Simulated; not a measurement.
The cell comes from COD entry 1537856, which wasn't checked; take it as a given geometry. The listed cell was then made from it by scaling, straining or moving an atom.

An input for HfRh$_{3}$: DFT, PBEsol, all-electron PAW with datasets made for the crystal, scalar-relativistic.

Command: `dft run input.yaml --threads 1 --pin off --max-ram 4096MiB --backend cpu --events-out ev --progress --plain --runs-dir out` The run took 44 s on 1 thread of Intel(R) Xeon(R) 6975P-C (Granite Rapids), with other jobs on the host, peak memory 1.3 GiB.

```yaml
crystal:
  lattice:
    - [3.911, 0.019555, 0.019555]
    - [0.019555, 3.911, 0.019555]
    - [0.019555, 0.019555, 3.911]
  atoms:
    - { symbol: Hf, position: [0.0, 0.0, 0.0] }
    - { symbol: Rh, position: [0.0, 0.5, 0.5] }
    - { symbol: Rh, position: [0.5, 0.0, 0.5] }
    - { symbol: Rh, position: [0.5, 0.5, 0.0] }
kpoints:
  mp_grid: { grid: [9, 9, 9] }
scf:
  occupations: { method: fermi_dirac, width: 0.05 }
hamiltonian:
  xc: pbesol
  pseudopotentials: { kind: all_electron, datasets: crystal }
output:
  forces: true
  stress: true
  eigenvalues: true
  efg: { contact_densities: true }
```

Set-up and iterations as logged by the program (the results part is left out, to be predicted):

```
hamiltonian.pseudopotentials.datasets: crystal makes datasets for this crystal and solves the spheres of its atoms anew in each pass: cutoff 400.0 eV, the density's 1600.0 eV; for an error of 0.50 meV an atom under PBE, 2.0 meV for the cell; an energy difference from a run of another recipe may be off by several times the error for the cell, under r2SCAN by more, where some 0.1 meV an atom stays at smaller errors; Rh in spheres of 1.371 Å, 17 of its electrons in bands; Hf in spheres of 1.376 Å, 26 of its electrons in bands
band count auto-derived: 48 (N_el = 77.0; filled up to band 39; 47 by the electrons, moments and atoms)
Engine: dft
Pseudopotentials: kind: all_electron
Pseudopotential: Hf, paw, valence charge 26, recommended cutoff 400 eV (normal), Koelling and Harmon's equation, gaussian nucleus
Pseudopotential: Rh, paw, valence charge 17, recommended cutoff 400 eV (normal), Koelling and Harmon's equation, gaussian nucleus
Functional definition: PBEsol
  exchange = pbesol_x
  correlation = pbesol_c
Crystal: 4 atoms, lattice volume = 59.818 Å³
Basis set: ecut = 400 eV, 1075 PW (Γ), exchange–correlation on 54×54×54 points (8 copies of the dense FFT grid, shifted against one another)
Bands: 48, of which v1, the nominal top of the filled ones, is band 39 counted from 1 (38 counted from 0)
Symmetry: 12 space group operations
Space group: R-3m (ITA 166), of the structure as read, at distance tolerance 3.9e-5 Å
k-points: 85 of 729
Non-local potential: Hf, projectors of the file, l = 0: 2, l = 1: 2, l = 2: 1, l = 3: 2
Non-local potential: Rh, projectors of the file, l = 0: 2, l = 1: 2, l = 2: 2
PAW form: soft (Blöchl's): semilocal exchange-correlation on the pseudo side does not see the compensation charge
PAW one-centre angular grid: Hf, 590 points (default); XC on its mesh's 1825 points in the sphere
PAW one-centre angular grid: Rh, 590 points (default); XC on its mesh's 1877 points in the sphere
Initial density: superposition of atomic densities (neutral atoms: chi_scale 0, normalization atom)
Initial wavefunctions: pseudopotential atomic-orbital guess
Functional: x = pbesol(κ = 0.804, μ = 0.12345679012345678), c = pbesol(β = 0.046)
iter 1 solved again at ethr=1.42e-2 eV; its pass at ethr=1.00e-1 eV (dr2=1.09e1 eV) is discarded
SCF iter   1: F=—  HF=-800501.637876 eV  |F-HF|=—  |Δ(HF+E_count)|=         —  Δρ=1.33e-1  dr2=1.18e1  ethr=1.42e-2  ⟨swp⟩=2.0  Hψ=19539  notcnv=0
iter 2 solved again at ethr=1.04e-3 eV; its pass at ethr=1.42e-2 eV (dr2=7.99e-1 eV) is discarded
SCF iter   2: F=—  HF=-800499.637236 eV  |F-HF|=—  |Δ(HF+E_count)|=    2.00e0  Δρ=3.76e-2  dr2=7.90e-1  ethr=1.04e-3  ⟨swp⟩=2.8  Hψ=16519  notcnv=0
SCF iter   3: F=—  HF=-800499.344455 eV  |F-HF|=—  |Δ(HF+E_count)|=   2.93e-1  Δρ=2.00e-2  dr2=2.34e-1  ethr=1.03e-3  ⟨swp⟩=2.3  Hψ=8200  notcnv=0  defer=1
SCF iter   4: F=—  HF=-800499.351017 eV  |F-HF|=—  |Δ(HF+E_count)|=   6.56e-3  Δρ=1.14e-2  dr2=1.45e-1  ethr=3.04e-4  ⟨swp⟩=3.0  Hψ=10240  notcnv=0
SCF iter   5: F=—  HF=-800499.367736 eV  |F-HF|=—  |Δ(HF+E_count)|=   1.67e-2  Δρ=9.13e-3  dr2=8.22e-2  ethr=1.89e-4  ⟨swp⟩=2.9  Hψ=8266  notcnv=0  defer=1
SCF iter   6: F=—  HF=-800499.366409 eV  |F-HF|=—  |Δ(HF+E_count)|=   1.33e-3  Δρ=2.29e-3  dr2=2.88e-3  ethr=1.07e-4  ⟨swp⟩=3.0  Hψ=8342  notcnv=0  defer=1
SCF iter   7: F=—  HF=-800499.369066 eV  |F-HF|=—  |Δ(HF+E_count)|=   2.66e-3  Δρ=7.19e-4  dr2=2.89e-4  ethr=3.75e-6  ⟨swp⟩=2.1  Hψ=8483  notcnv=0  defer=1
SCF iter   8: F=—  HF=-800499.368843 eV  |F-HF|=—  |Δ(HF+E_count)|=   2.24e-4  Δρ=2.63e-4  dr2=2.46e-5  ethr=3.75e-7  ⟨swp⟩=3.0  Hψ=8587  notcnv=0
SCF iter   9: F=—  HF=-800499.368726 eV  |F-HF|=—  |Δ(HF+E_count)|=   1.17e-4  Δρ=1.37e-4  dr2=1.60e-5  ethr=3.20e-8  ⟨swp⟩=3.0  Hψ=9402  notcnv=0
SCF iter  10: F=—  HF=-800499.368775 eV  |F-HF|=—  |Δ(HF+E_count)|=   4.87e-5  Δρ=1.86e-5  dr2=3.02e-7  ethr=2.08e-8  ⟨swp⟩=2.2  Hψ=7421  notcnv=0
SCF iter  11: F=-800499.368775 eV  HF=-800499.368775 eV  |F-HF|=2.67e-8  |Δ(HF+E_count)|=   2.47e-8  Δρ=5.76e-6  dr2=2.60e-8  ethr=3.93e-10  ⟨swp⟩=3.0  Hψ=8714  notcnv=0
```

Spin polarisation is left out, and whether a magnetic state lies lower isn't shown here.

What pressure will this run report?

-2.90 GPa (positive in compression).
